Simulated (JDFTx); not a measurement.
# TiSe2 (P-3m1) in JDFTx: equation of state

Aim: energy against volume of TiSe2 in PBEsol, for its equilibrium volume and stiffness.

The COD entry that gives the cell may itself be a prediction, so a difference from it is no test against experiment.

All numbers are computed with JDFTx 1.7.0 (patched build); they aren't measurements. Logs are shortened: lines on timing, memory, paths and dates and some standing lists are left out, and cuts for length are marked. The log counts tension as positive stress, the text compression.

## Step 1: Starting point

It takes space group P-3m1 (No. 164, trigonal). The conventional cell has a = 3.536 Å, b = 3.536 Å, c = 6.004 Å, α = 90.00°, β = 90.00°, γ = 120.00°. Se (site symmetry 3m) has 3 Ti at 2.55 Å as nearest neighbours. Ti (site symmetry -3m) is surrounded by 6 Se at 2.55 Å.

## Step 2: Equation of state, PBEsol, 20.37 Å³/atom (volume scaled by 0.94)

TiSe2.in reads:

```
lattice \
    6.5456644939    -3.2728322470     0.0000000000 \
    0.0000000000     5.6687117364     0.0000000000 \
    0.0000000000     0.0000000000    11.1143013636
coords-type Lattice
ion Se     0.6666666667     0.3333333333     0.7448000000 1
ion Se     0.3333333333     0.6666666667     0.2552000000 1
ion Ti     0.0000000000     0.0000000000     0.0000000000 1

ion-species pseudo/Se.upf
ion-species pseudo/Ti.upf
elec-cutoff 43 344
elec-ex-corr gga-PBEsol
kpoint-folding 9 9 5
elec-smearing Fermi 0.0018374661
elec-n-bands 30
electronic-SCF nIterations 100 energyDiffThreshold 1e-09
electronic-minimize nIterations 30 energyDiffThreshold 1e-7
forces-output-coords Cartesian

dump-name run.$VAR
dump End Ecomponents EigStats BandEigs Kpoints Forces Stress
```

Potentials or basis: PseudoDojo-SR-PBEsol-0.4.1-standard with smoothed tails.

Command:

```console
jdftx -c 1 -i TiSe2.in -o TiSe2.out
```

Log:

```text
*************** JDFTx 1.7.0 (patched build) ***************

Input parsed successfully to the following command list (including defaults):
[... the input with its defaults ...]

---------- Setting up symmetries ----------

Found 24 point-group symmetries of the bravais lattice
Found 12 space-group symmetries with basis
Applied RMS atom displacement 3.08566e-10 bohrs to make symmetries exact.

---------- Initializing the Grid ----------
R =
[      6.54566     -3.27283            0  ]
[            0      5.66871            0  ]
[            0            0      11.1143  ]
unit cell volume = 412.402
G =
[     0.9599   0.554199         -0  ]
[          0     1.1084          0  ]
[          0         -0   0.565324  ]
Minimum fftbox size, Smin = [  56  56  96  ]
Chosen fftbox size, S = [  56  56  96  ]

---------- Initializing tighter grid for wavefunction operations ----------
R =
[      6.54566     -3.27283            0  ]
[            0      5.66871            0  ]
[            0            0      11.1143  ]
unit cell volume = 412.402
G =
[     0.9599   0.554199         -0  ]
[          0     1.1084          0  ]
[          0         -0   0.565324  ]
Minimum fftbox size, Smin = [  40  40  68  ]
Chosen fftbox size, S = [  40  40  70  ]

---------- Exchange Correlation functional ----------
Initalized PBEsol GGA exchange.
Initalized PBEsol GGA correlation.

---------- Setting up pseudopotentials ----------
Width of ionic core gaussian charges (only for fluid interactions / plotting) set to 0

Reading pseudopotential file 'pseudo/Se.upf':
  'Se' pseudopotential, 'PBESOL' functional
  Generated using ONCVPSP code by D. R. Hamann
  16 valence electrons, 3 orbitals, 6 projectors, 1001 radial grid points, with lMax = 2
    3D    l: 2   occupation: 10.0   eigenvalue: -1.952113
    4S    l: 0   occupation:  2.0   eigenvalue: -0.635470
    4P    l: 1   occupation:  4.0   eigenvalue: -0.239251
  Core radius for overlap checks: 1.83 bohrs.

Reading pseudopotential file 'pseudo/Ti.upf':
  'Ti' pseudopotential, 'PBESOL' functional
  Generated using ONCVPSP code by D. R. Hamann
  12 valence electrons, 4 orbitals, 6 projectors, 1001 radial grid points, with lMax = 2
    3S    l: 0   occupation:  2.0   eigenvalue: -2.295026
    3P    l: 1   occupation:  6.0   eigenvalue: -1.424955
    3D    l: 2   occupation:  2.0   eigenvalue: -0.157121
    4S    l: 0   occupation:  2.0   eigenvalue: -0.164537
  Core radius for overlap checks: 1.61 bohrs.

Initialized 2 species with 3 total atoms.

Folded 1 k-points by 9x9x5 to 405 k-points.

---------- Setting up k-points, bands, fillings ----------
Reduced to 50 k-points under symmetry.
Computing the number of bands and number of electrons
Calculating initial fillings.
nElectrons:  44.000000   nBands: 30   nStates: 50

----- Setting up reduced wavefunction bases (one per k-point) -----
average nbasis = 5553.948 , ideal nbasis = 5554.142

---------- Setting up ewald sum ----------
Optimum gaussian width for ewald sums = 2.472654 bohr.
Real space sum over 1521 unit cells with max indices [  6  6  4  ]
Reciprocal space sum over 2057 terms with max indices [  5  5  8  ]

---------- Allocating electronic variables ----------
Initializing wave functions:  linear combination of atomic orbitals
Note: number of bands (30) exceeds available atomic orbitals (28)
Se pseudo-atom occupations:   s ( 2 )  p ( 4 )  d ( 10 )
Ti pseudo-atom occupations:   s ( 2 2 )  p ( 6 )  d ( 2 )
	FillingsUpdate:  mu: +0.346057946  nElectrons: 44.000000
LCAOMinimize: Iter:   0  F: -281.0646696104646480  |grad|_K:  3.598e-03  alpha:  1.000e+00
	FillingsUpdate:  mu: +0.381984128  nElectrons: 44.000000
LCAOMinimize: Iter:   1  F: -281.0896166124872479  |grad|_K:  2.126e-03  alpha:  5.162e-02  linmin: -2.442e-01  cgtest:  9.476e-01
LCAOMinimize: Encountered beta<0, resetting CG.
[... 13 lines of inner loops ...]
LCAOMinimize: Iter:   6  F: -281.1018217931005552  |grad|_K:  7.479e-06  alpha:  2.134e-01  linmin: -8.755e-04  cgtest:  3.789e-03
	FillingsUpdate:  mu: +0.421049547  nElectrons: 44.000000
LCAOMinimize: Iter:   7  F: -281.1018223106626124  |grad|_K:  6.690e-07  alpha:  4.100e-01  linmin: -2.343e-03  cgtest: -4.106e-02
LCAOMinimize: Converged (|Delta F|<1.000000e-06 for 2 iters).

-------- Electronic minimization -----------
Will mix electronic density at each iteration.
	FillingsUpdate:  mu: +0.421049547  nElectrons: 44.000000
	FillingsUpdate:  mu: +0.408147207  nElectrons: 44.000000
SCF: Cycle:  0   F: -281.139487079756805   dF: -3.766e-02   |Residual|: 1.365e-01   |deigs|: 7.449e-02
	FillingsUpdate:  mu: +0.403921949  nElectrons: 44.000000
SCF: Cycle:  1   F: -281.201100046277759   dF: -6.161e-02   |Residual|: 6.738e-02   |deigs|: 1.460e-02
	FillingsUpdate:  mu: +0.395292124  nElectrons: 44.000000
SCF: Cycle:  2   F: -281.201210515852210   dF: -1.105e-04   |Residual|: 4.741e-02   |deigs|: 1.077e-02
	FillingsUpdate:  mu: +0.400409426  nElectrons: 44.000000
SCF: Cycle:  3   F: -281.210251772410857   dF: -9.041e-03   |Residual|: 1.538e-02   |deigs|: 5.906e-03
	FillingsUpdate:  mu: +0.400392051  nElectrons: 44.000000
SCF: Cycle:  4   F: -281.210345245539543   dF: -9.347e-05   |Residual|: 4.074e-03   |deigs|: 1.511e-03
	FillingsUpdate:  mu: +0.400478884  nElectrons: 44.000000
SCF: Cycle:  5   F: -281.210395375631833   dF: -5.013e-05   |Residual|: 1.859e-03   |deigs|: 1.821e-04
	FillingsUpdate:  mu: +0.400695355  nElectrons: 44.000000
SCF: Cycle:  6   F: -281.210397329787384   dF: -1.954e-06   |Residual|: 3.933e-04   |deigs|: 3.214e-04
	FillingsUpdate:  mu: +0.400727395  nElectrons: 44.000000
SCF: Cycle:  7   F: -281.210397722781238   dF: -3.930e-07   |Residual|: 2.443e-04   |deigs|: 3.439e-05
	FillingsUpdate:  mu: +0.400715049  nElectrons: 44.000000
SCF: Cycle:  8   F: -281.210397866511641   dF: -1.437e-07   |Residual|: 3.867e-05   |deigs|: 3.508e-05
	FillingsUpdate:  mu: +0.400716430  nElectrons: 44.000000
SCF: Cycle:  9   F: -281.210397909298194   dF: -4.279e-08   |Residual|: 2.754e-05   |deigs|: 1.222e-05
	FillingsUpdate:  mu: +0.400716430  nElectrons: 44.000000
SCF: Cycle: 10   F: -281.210397933518323   dF: -2.422e-08   |Residual|: 1.718e-05   |deigs|: 2.892e-05
	FillingsUpdate:  mu: +0.400717719  nElectrons: 44.000000
SCF: Cycle: 11   F: -281.210397939948166   dF: -6.430e-09   |Residual|: 9.761e-06   |deigs|: 2.206e-05
	FillingsUpdate:  mu: +0.400716975  nElectrons: 44.000000
SCF: Cycle: 12   F: -281.210397944864837   dF: -4.917e-09   |Residual|: 4.303e-06   |deigs|: 2.372e-05
	FillingsUpdate:  mu: +0.400716904  nElectrons: 44.000000
SCF: Cycle: 13   F: -281.210397945993350   dF: -1.129e-09   |Residual|: 3.657e-06   |deigs|: 1.021e-05
	FillingsUpdate:  mu: +0.400716917  nElectrons: 44.000000
SCF: Cycle: 14   F: -281.210397946931778   dF: -9.384e-10   |Residual|: 1.520e-06   |deigs|: 3.959e-05
	FillingsUpdate:  mu: +0.400716956  nElectrons: 44.000000
SCF: Cycle: 15   F: -281.210397947154263   dF: -2.225e-10   |Residual|: 7.361e-07   |deigs|: 2.375e-05
SCF: Converged (|Delta E|<1.000000e-09 for 2 iters).

Setting wave functions to eigenvectors of Hamiltonian

# Stress tensor in Cartesian coordinates [Eh/a0^3]:
[ -9.12939e-05            0            0  ]
[            0 -9.12939e-05            0  ]
[            0            0 -0.000142184  ]

# Ionic positions in lattice coordinates:
ion Se   0.666666666666667   0.333333333333333   0.744800000000000 1
ion Se   0.333333333333333   0.666666666666667   0.255200000000000 1
ion Ti   0.000000000000000  -0.000000000000000   0.000000000000000 1

# Forces in Cartesian coordinates:
force Se   0.000000000000000  -0.000000000000000  -0.010915787433910 1
force Se  -0.000000000000000   0.000000000000000   0.010915787433902 1
force Ti   0.000000000000000  -0.000000000000000   0.000000000000000 1

# Energy components:
   Eewald =     -172.6689968465334175
       EH =       83.9875535625000254
     Eloc =     -231.9580775993720749
      Enl =     -104.4854626867841745
      Exc =      -56.6468300206522741
 Exc_core =       20.4344789590533971
       KE =      180.1271576452789134
-------------------------------------
     Etot =     -281.2101769865095093
       TS =        0.0002209606447808
-------------------------------------
        F =     -281.2103979471542630

IonicMinimize: Iter:   0  F: -281.210397947154263  |grad|_K:  5.146e-03
IonicMinimize: None of the convergence criteria satisfied after 0 iterations.

#--- Lowdin population analysis ---
# oxidation-state Se -0.232 -0.232
# oxidation-state Ti +0.617

Dumping 'run.eigStats' ...
	eMin: -1.700111 at state 1 ( [ +0.000000 +0.000000 +0.200000 ] spin 0 )
	HOMO: +0.399095 at state 21 ( [ +0.000000 +0.444444 -0.400000 ] spin 0 )
	mu  : +0.400717
	LUMO: +0.401508 at state 15 ( [ +0.000000 +0.333333 +0.400000 ] spin 0 )
	eMax: +0.753046 at state 2 ( [ +0.000000 +0.000000 +0.400000 ] spin 0 )
	HOMO-LUMO gap: +0.002413
	Optical gap  : +0.016930 at state 3 ( [ +0.000000 +0.111111 +0.000000 ] spin 0 )
Done!
```

Run time: 5.9 min. Hardware: 1 thread of Arm Neoverse V2, shared host; peak memory 0.42 GiB.

What came out:

```yaml
Free_energy: -7652.1248 eV
Pressure: 3.2 GPa
Largest_force: 0.561 eV/Å
Band_gap_on_the_k_mesh: none (metal or under the smearing width)
Loewdin_charges: Se -0.23; Ti +0.62 e
```

Caveat: this functional lacks dispersion, which binds the layers, so the pressure and a relaxed spacing across them are unreliable.

## Step 3: Equation of state, PBEsol, 20.80 Å³/atom (volume scaled by 0.96)

TiSe2.in: that of step 2 with these lines changed.

```diff
@@ -1,5 +1,5 @@
 lattice \
-    6.5456644939    -3.2728322470     0.0000000000 \
-    0.0000000000     5.6687117364     0.0000000000 \
-    0.0000000000     0.0000000000    11.1143013636
+    6.5917622415    -3.2958811209     0.0000000000 \
+    0.0000000000     5.7086335569     0.0000000000 \
+    0.0000000000     0.0000000000    11.1925736703
 coords-type Lattice
```

Potentials or basis: PseudoDojo-SR-PBEsol-0.4.1-standard with smoothed tails.

Command:

```console
jdftx -c 1 -i TiSe2.in -o TiSe2.out
```

It took 6.1 min on 1 thread of Arm Neoverse V2, shared host; peak memory 0.43 GiB.

Results (log left out):

* Free energy: -7652.1423 eV
* Pressure: 1.1 GPa
* Largest force: 0.325 eV/Å
* Band gap on the k mesh: none (metal or under the smearing width)
* Loewdin charges: Se -0.24; Ti +0.64 e

Caveat: this functional lacks dispersion, which binds the layers, so the pressure and a relaxed spacing across them are unreliable.

## Step 4: Equation of state, PBEsol, 21.24 Å³/atom (volume scaled by 0.98)

TiSe2.in: that of step 3 with these lines changed.

```diff
@@ -1,5 +1,5 @@
 lattice \
-    6.5917622415    -3.2958811209     0.0000000000 \
-    0.0000000000     5.7086335569     0.0000000000 \
-    0.0000000000     0.0000000000    11.1925736703
+    6.6372241074    -3.3186120538     0.0000000000 \
+    0.0000000000     5.7480046877     0.0000000000 \
+    0.0000000000     0.0000000000    11.2697662729
 coords-type Lattice
```

Command:

```console
jdftx -c 1 -i TiSe2.in -o TiSe2.out
```

Run time: 6.1 min. Hardware: 1 thread of Arm Neoverse V2, shared host; peak memory 0.44 GiB.

The run converged. Its results:

- Free energy: -7652.1440 eV
- Pressure: -0.7 GPa
- Largest force: 0.107 eV/Å
- Band gap on the k mesh: none (metal or under the smearing width)
- Loewdin charges: Se -0.25; Ti +0.66 e

Caveat: this functional lacks dispersion, which binds the layers, so the pressure and a relaxed spacing across them are unreliable.

## Step 5: Equation of state, PBEsol, 21.67 Å³/atom

TiSe2.in: that of step 4 with these lines changed.

```diff
@@ -1,5 +1,5 @@
 lattice \
-    6.6372241074    -3.3186120538     0.0000000000 \
-    0.0000000000     5.7480046877     0.0000000000 \
-    0.0000000000     0.0000000000    11.2697662729
+    6.6820715767    -3.3410357883     0.0000000000 \
+    0.0000000000     5.7868437353     0.0000000000 \
+    0.0000000000     0.0000000000    11.3459156523
 coords-type Lattice
```

Command:

```console
jdftx -c 1 -i TiSe2.in -o TiSe2.out
```

Wall time 5.8 min (1 thread of Arm Neoverse V2, shared host); peak memory 0.44 GiB.

Results (log left out):

- Free energy: -7652.1317 eV
- Pressure: -2.3 GPa
- Largest force: 0.097 eV/Å
- Band gap on the k mesh: none (metal or under the smearing width)
- Loewdin charges: Se -0.26; Ti +0.68 e

Caveat: this functional lacks dispersion, which binds the layers, so the pressure and a relaxed spacing across them are unreliable.

## Step 6: Equation of state, PBEsol, 22.10 Å³/atom (volume scaled by 1.02)

TiSe2.in: that of step 5 with these lines changed.

```diff
@@ -1,5 +1,5 @@
 lattice \
-    6.6820715767    -3.3410357883     0.0000000000 \
-    0.0000000000     5.7868437353     0.0000000000 \
-    0.0000000000     0.0000000000    11.3459156523
+    6.7263249960    -3.3631624980     0.0000000000 \
+    0.0000000000     5.8251683207     0.0000000000 \
+    0.0000000000     0.0000000000    11.4210563563
 coords-type Lattice
```

Potentials or basis: PseudoDojo-SR-PBEsol-0.4.1-standard with smoothed tails.

Command:

```console
jdftx -c 1 -i TiSe2.in -o TiSe2.out
```

Run time: 6.2 min. Hardware: 1 thread of Arm Neoverse V2, shared host; peak memory 0.46 GiB.

Results (log left out):

```
Free energy            : -7652.1065 eV
Pressure               : -3.8 GPa
Largest force          : 0.288 eV/Å
Band gap on the k mesh : none (metal or under the smearing width)
Loewdin charges        : Se -0.27; Ti +0.70 e
```

Caveat: this functional lacks dispersion, which binds the layers, so the pressure and a relaxed spacing across them are unreliable.

## Step 7: Equation of state, PBEsol, 22.54 Å³/atom (volume scaled by 1.04)

TiSe2.in: that of step 6 with these lines changed.

```diff
@@ -1,5 +1,5 @@
 lattice \
-    6.7263249960    -3.3631624980     0.0000000000 \
-    0.0000000000     5.8251683207     0.0000000000 \
-    0.0000000000     0.0000000000    11.4210563563
+    6.7700036549    -3.3850018275     0.0000000000 \
+    0.0000000000     5.8629951488     0.0000000000 \
+    0.0000000000     0.0000000000    11.4952211380
 coords-type Lattice
```

Command:

```console
jdftx -c 1 -i TiSe2.in -o TiSe2.out
```

Run time: 6.2 min. Hardware: 1 thread of Arm Neoverse V2, shared host; peak memory 0.46 GiB.

Results (log left out):

| Item | Value |
| --- | --- |
| Free energy | -7652.0700 eV |
| Pressure | -5.2 GPa |
| Largest force | 0.464 eV/Å |
| Band gap on the k mesh | none (metal or under the smearing width) |
| Loewdin charges | Se -0.28; Ti +0.72 e |

Caveat: this functional lacks dispersion, which binds the layers, so the pressure and a relaxed spacing across them are unreliable.

## Step 8: Equation of state, PBEsol, 22.97 Å³/atom (volume scaled by 1.06)

TiSe2.in: that of step 7 with these lines changed.

```diff
@@ -1,5 +1,5 @@
 lattice \
-    6.7700036549    -3.3850018275     0.0000000000 \
-    0.0000000000     5.8629951488     0.0000000000 \
-    0.0000000000     0.0000000000    11.4952211380
+    6.8131258600    -3.4065629299     0.0000000000 \
+    0.0000000000     5.9003400739     0.0000000000 \
+    0.0000000000     0.0000000000    11.5684410811
 coords-type Lattice
```

Command:

```console
jdftx -c 1 -i TiSe2.in -o TiSe2.out
```

Run time: 8.8 min. Hardware: 1 thread of Arm Neoverse V2, shared host; peak memory 0.47 GiB.

The run converged. Its results:

| Item | Value |
| --- | --- |
| Free energy | -7652.0231 eV |
| Pressure | -6.4 GPa |
| Largest force | 0.629 eV/Å |
| Band gap on the k mesh | none (metal or under the smearing width) |
| Loewdin charges | Se -0.29; Ti +0.73 e |

Caveat: this functional lacks dispersion, which binds the layers, so the pressure and a relaxed spacing across them are unreliable.

## Step 9: Equation of state, PBEsol

Potentials or basis: PseudoDojo-SR-PBEsol-0.4.1-standard with smoothed tails.

No new run: the results of the series are fitted here.

What came out:

```yaml
Equilibrium_volume: 21.07 Å³/atom
Bulk_modulus_at_fixed_shape_and_positions: 88 GPa
Pressure_derivative_of_the_bulk_modulus: 4.2
```

Energy against volume, from the lowest point:
```csv
volume (Å³/atom),energy (meV/atom)
20.371,6.43
20.804,0.59
21.237,0.00
21.671,4.13
22.104,12.49
22.538,24.68
22.971,40.30
```

Caveat: the cell was scaled at fixed shape and fractional positions, which overstates the stiffness of a crystal with free parameters, most of all of layers and chains; this functional lacks dispersion, which binds the layers, so the pressure and a relaxed spacing across them are unreliable.
